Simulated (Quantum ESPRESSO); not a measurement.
Crystal: WO3.

```
CELL_PARAMETERS angstrom
3.80620 0.00000 0.00000
0.00000 3.80620 0.00000
0.00000 0.00000 3.80620
ATOMIC_POSITIONS crystal
W 0.00000 0.00000 0.00000
O 0.50000 0.00000 0.00000
O 0.00000 0.50000 0.00000
O 0.00000 0.00000 0.50000
```

The cell comes from a database or a generator and needn't be the stable form of this composition.

Base run:

* Program: Quantum ESPRESSO 7.5
* Functional: WC
* Potentials or basis: GBRV 1.5 PBE
* Cutoff: 762 eV
* Density cutoff: 6095 eV
* k mesh: 6 × 6 × 6, shifted
* Occupations: fermi-dirac, width 0.05 eV
* Spin: no spin polarisation

Its results: pressure 1.9 GPa; electronic dielectric tensor (diagonal) 8.68.

Q: The run is repeated on the same cell with these changes: functional from WC to LDA; potentials or basis from GBRV 1.5 PBE to GBRV 1.5 LDA. What comes out?

A: Pressure -3.8 GPa; electronic dielectric tensor (diagonal) 8.84.

Caveats: the potentials were made for another functional, which shifts forces and pressure (some runs); the cell is more than 3 GPa from zero pressure, which shifts response properties (some runs).

Timing: of two timed runs behind this (inputs of 4 atoms), the shorter needed 3.4 min of wall time and the longer 3.6 min, on one thread of Arm Neoverse V2. The hosts were shared, so the times are rough.
